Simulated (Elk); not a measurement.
Core levels of SmBi

```yaml
crystal:
  lattice:
    - [0.00000, 3.18100, 3.18100]
    - [3.18100, 0.00000, 3.18100]
    - [3.18100, 3.18100, 0.00000]
  atoms:
    - { symbol: Sm, position: [0.00000, 0.00000, 0.00000] }
    - { symbol: Bi, position: [0.50000, 0.50000, 0.50000] }
```

Atoms are numbered in the order listed.

The cell comes from COD entry 9008715, which wasn't checked; take it as a given geometry.

Where the f shell is localised, expect the real compound to differ from this run without U.

Runs of this kind can end on a higher state of the open shell or of the magnetic order, so this needn't be the ground state of the method.

Level of theory: DFT, PBE, all-electron APW+lo, Dirac cores, scalar-relativistic bands in Elk 11.2.3 with local patches.

Sampling and basis: a Γ-centred 8×8×8 k mesh, Fermi–Dirac smearing of 0.0544 eV, R·Kmax = 8 on the mean sphere radius, lmax = 10, spin-polarised from start moments Sm1 up, ending with a cell moment of 5.52 μB; no run of a second program bears this one out, and levels, gaps and moments can depend on Elk's basis and start.

Levels are Kohn–Sham eigenvalues in eV below the Fermi level. Cores are solved by the Dirac equation on point nuclei, without Breit or QED terms; the bands are scalar-relativistic. These are initial-state values: measured binding energies are usually larger (except deep s levels of the heaviest atoms), while splittings and shifts carry over better.

Sm1 (sphere radius 2.78 bohr, 60.02 e inside): 1s 46630.5, 2s 7613.3, 2p1/2 7215.5, 2p3/2 6612.7, 3s 1665.60, 3p1/2 1494.58, 3p3/2 1372.50, 3d3/2 1076.15, 3d5/2 1049.64, 4s 328.14, 4p1/2 262.55, 4p3/2 235.70, 4d3/2 127.80, 4d5/2 123.00
Bi2 (sphere radius 2.78 bohr, 81.45 e inside): 1s 90517.4, 2s 16244.0, 2p1/2 15604.2, 2p3/2 13284.0, 3s 3916.3, 3p1/2 3627.8, 3p3/2 3108.3, 3d3/2 2636.8, 3d5/2 2526.6, 4s 894.57, 4p1/2 769.20, 4p3/2 641.17, 4d3/2 437.61, 4d5/2 413.72, 4f5/2 149.59, 4f7/2 144.10, 5s 151.75, 5p1/2 108.33, 5p3/2 83.68

Task: What are the spin–orbit splittings of the core shells of Sm1?

Result: 2p 602.8 eV, 3p 122.1 eV, 3d 26.5 eV, 4p 26.9 eV, 4d 4.8 eV.

Time and hardware: the Elk run behind this (2 atoms in its input) took 3.2 min on one thread of Intel Xeon 6975P-C (Granite Rapids). Launch command: `OMP_NUM_THREADS=1 elk`. The host was shared, so the time is rough.
